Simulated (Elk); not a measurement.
Moving the functional in SrO

```cif
data_structure
_symmetry_space_group_name_H-M 'Fm-3m'
_symmetry_Int_Tables_number 225
_cell_length_a 5.1326
_cell_length_b 5.1326
_cell_length_c 5.1326
_cell_angle_alpha 90.000
_cell_angle_beta 90.000
_cell_angle_gamma 90.000
_cell_volume 135.21
loop_
_atom_site_label
_atom_site_type_symbol
_atom_site_symmetry_multiplicity
_atom_site_Wyckoff_symbol
_atom_site_fract_x
_atom_site_fract_y
_atom_site_fract_z
_atom_site_occupancy
Sr1 Sr 4 b 0.50000 0.00000 0.00000 1
O1 O 4 a 0.00000 0.00000 0.00000 1
```

Kept alike: task band structure; k mesh 9 × 9 × 9; occupations fermi-dirac, width 0.05 eV; no spin polarisation. Program: Elk, all-electron APW+lo. The mesh is that of the run's cell of 2 atoms. No spin-orbit coupling.

| functional | band gap (eV) |
| --- | --- |
| LDA | 3.152 |
| PBE | 3.323 |
| PBEsol | 3.206 |

Gaps are the smaller of the mesh's and the band path's.

Task: What does the functional change here?

Result: The band gap runs from 3.152 (LDA) to 3.323 eV (PBE). From PBE: LDA -0.171; PBEsol -0.117.

Wall-clock times with 2 atoms in the input: LDA band structure, 5.4 s on 4 threads of Arm Neoverse V2; PBEsol band structure, 5.8 s on 4 threads of Arm Neoverse V2; PBE band structure, 18 s on 2 threads of Arm Neoverse N1. The times give a sense of scale, and aren't a controlled comparison. The hosts were shared, so the times are rough.
